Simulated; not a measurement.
This script for a check of forces and pressure against finite differences of LiCl (distorted cell) with the program's Python interface holds a mistake.

The script, `run_fdcheck.py`:
```python
"""Do the forces of LiCl match the slope of the free energy with displaced atoms."""

import dft as az
import numpy as np

FUNCTIONAL = "pbesol"
FILLING = "fixed"
ECUT = 540
KGRID = (4, 4, 4)
TOLERANCE = 1e-09

VECTORS = np.array([
    [0.0, 2.56477, 2.56477],
    [2.56477, 0.0, 2.56477],
    [2.56477, 2.56477, 0.0],
])
SITES = [
    ("Li", (0.92817, 0.97972, 0.05976)),
    ("Cl", (0.50825, 0.4528, 0.53386)),
]


def build(cell):
    crystal = az.Crystal(lattice=az.Lattice.of(cell))
    for symbol, position in SITES:
        crystal = crystal.atom(symbol, position)
    return crystal


def main() -> None:
    def solve(crystal):
        return (
            crystal.calculation()
            .functional(FUNCTIONAL)
            .occupations(FILLING)
            .basis(ECUT, xc_grid=2)
            .kpoints(*KGRID)
            .scf(tolerance=TOLERANCE)
            .forces()
            .stress()
            .run(threads=1)
        ).report


    centre = solve(build(VECTORS))
    start = build(VECTORS)
    # move one atom both ways along a Cartesian axis
    print(f"force on atom 1 along x: analytic {centre['forces_ev_ang'][1][0]:.4f} eV/A")
    for h in (0.004, 0.016):
        shift = np.eye(3)[0] * h @ np.linalg.inv(VECTORS)
        plus, minus = (solve(start.move(1, to=np.array(SITES[1][1]) + sign * shift))["lagrangian_ev"] for sign in (1, -1))
        print(f"  step {h} A: numerical {-(plus - minus) / h:.4f} eV/A")
    # P = -dF/dV; the difference feels the change of the plane-wave count with the cell
    volume = abs(np.linalg.det(VECTORS))
    larger, smaller = (solve(build(VECTORS * (1 + sign * 0.005) ** (1 / 3)))["lagrangian_ev"] for sign in (1, -1))
    numerical = -(larger - smaller) / (0.01 * volume) * 160.21766
    print(f"pressure: analytic {np.trace(centre['stress_gpa']) / 3:.3f}, numerical {numerical:.3f} GPa")


if __name__ == "__main__":
    main()
```

```console
$ python run_fdcheck.py
DeckWarning: output.stress: scf.convergence.dr2_threshold = 1e-9 eV is looser than the 2e-10 eV advised for a printed stress (1e-10 eV for each atom of the cell: 2). What an SCF threshold leaves in a [...]
force on atom 1 along x: analytic 0.0944 eV/A
  step 0.004 A: numerical 0.1889 eV/A
  step 0.016 A: numerical 0.1893 eV/A
pressure: analytic -0.488, numerical -0.486 GPa
```
(Warnings from the package without file and line, shortened.)

The script ran to its end, but the result can't be trusted. Why?

The fault: a central difference spans two steps. Mended:

```diff
--- before
+++ after
@@ -51,3 +51,3 @@
         plus, minus = (solve(start.move(1, to=np.array(SITES[1][1]) + sign * shift))["lagrangian_ev"] for sign in (1, -1))
-        print(f"  step {h} A: numerical {-(plus - minus) / h:.4f} eV/A")
+        print(f"  step {h} A: numerical {-(plus - minus) / (2 * h):.4f} eV/A")
     # P = -dF/dV; the difference feels the change of the plane-wave count with the cell
```

The mended script runs so:

```console
$ python run_fdcheck.py
DeckWarning: output.stress: scf.convergence.dr2_threshold = 1e-9 eV is looser than the 2e-10 eV advised for a printed stress (1e-10 eV for each atom of the cell: 2). What an SCF threshold leaves in a [...]
force on atom 1 along x: analytic 0.0944 eV/A
  step 0.004 A: numerical 0.0945 eV/A
  step 0.016 A: numerical 0.0947 eV/A
pressure: analytic -0.488, numerical -0.486 GPa
```
(Warnings from the package without file and line, shortened.)

The k-point mesh is coarse, and energy and stress weren't tested for convergence. Of the deposited cell: the entry's cell lengths or inner coordinates differ somewhat from later room-temperature determinations. Pressure is positive in compression. The cell is a database structure, distorted on purpose. The central difference errs as the square of the step, so the shorter step is the fairer test; what remains comes from the finite grid and the SCF threshold. Hardware and time: 18 s on 1 thread of Arm Neoverse N1 (shared host), peak memory 0.36 GiB.
